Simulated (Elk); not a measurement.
PbS: interstitial charge against volume per atom

All-electron APW+lo DFT of a crystal at fixed atoms; charges and moments inside the muffin-tin spheres and between them, moments signed along the start. The results are calculated, by Elk 11.2.3 patched.

Cell of the first row (space group Fm-3m, No. 225):
```
PbS
1.0
      0.0000     2.9045     2.9045
      2.9045     0.0000     2.9045
      2.9045     2.9045     0.0000
Pb S
1 1
Direct
  0.00000 0.00000 0.00000
  0.50000 0.50000 0.50000
```

Settings of every row: method all-electron APW+lo; functional PBE; relativity scalar; k mesh 8x8x8; filling fermi-dirac; smearing width 0.0272 eV; radius times cutoff 8; density cutoff 16 1/bohr; wave l max 10; potential l max 7; inner l max 3; radial mesh scale 2; empty states per atom 8; radial step 4; loop limit 120; point nuclei yes; added local orbitals S d.

Atom:
| element | start moment (sign of the seed field) | sphere radius (Å) |
| --- | --- | --- |
| Pb | 0 | 1.4817 |
| S | 0 | 1.1642 |

Limits: no spin-orbit coupling on heavy atoms.

Limits of some rows: small gap, it may come from the mesh (row 1, 2, 3, 4, 5, 6).

| row | volume per atom (Å³) | interstitial charge (electrons) |
| --- | --- | --- |
| 1 | 24.502 | 3.2314 |
| 2 | 25.023 | 3.2672 |
| 3 | 25.545 | 3.3010 |
| 4 | 25.805 | 3.3171 |
| 5 | 26.066 | 3.3326 |
| 6 | 26.327 | 3.3477 |
| 7 | 26.587 | ? |
| 8 | 27.109 | 3.3902 |
| 9 | 27.63 | 3.4166 |

Question: what interstitial charge should row 7 give?

Worked fit of interstitial charge. Take t = volume per atom − 26, in Å³. The shown rows have t = -1.498, -0.977, -0.455, -0.195, 0.066, 0.327, 1.109, 1.63. Least squares give interstitial charge = 3.32872 + 0.059581 × t − 0.003542 × t² electrons; a straight line predicts inner rows, each left out in turn, worse (root mean square 0.0029 against 0.00019 electrons). The rows lie off it by -0.0001, 0.0001, 0.0001, 0.0001, 0.0000, -0.0001, -0.0002, 0.0002. The withheld row has t = 0.587, so the fit gives 3.32872 + 0.059581 × (0.587) − 0.003542 × (0.587)² = 3.3625 electrons.

The calculation gave 3.3623 electrons. The fit lies 0.0002 electrons (0.11 % of the column's range) above it; its largest miss of a shown row is 0.0002 electrons.

Time and hardware: 9 timed runs behind this (inputs of 2 atoms) took 17 to 39 s of wall time each (median 19 s), on one thread of Arm Neoverse N1 or Intel Xeon 6975P-C (Granite Rapids). Launch command: `OMP_NUM_THREADS=1 elk`. The hosts were shared with other jobs, which can slow a run.
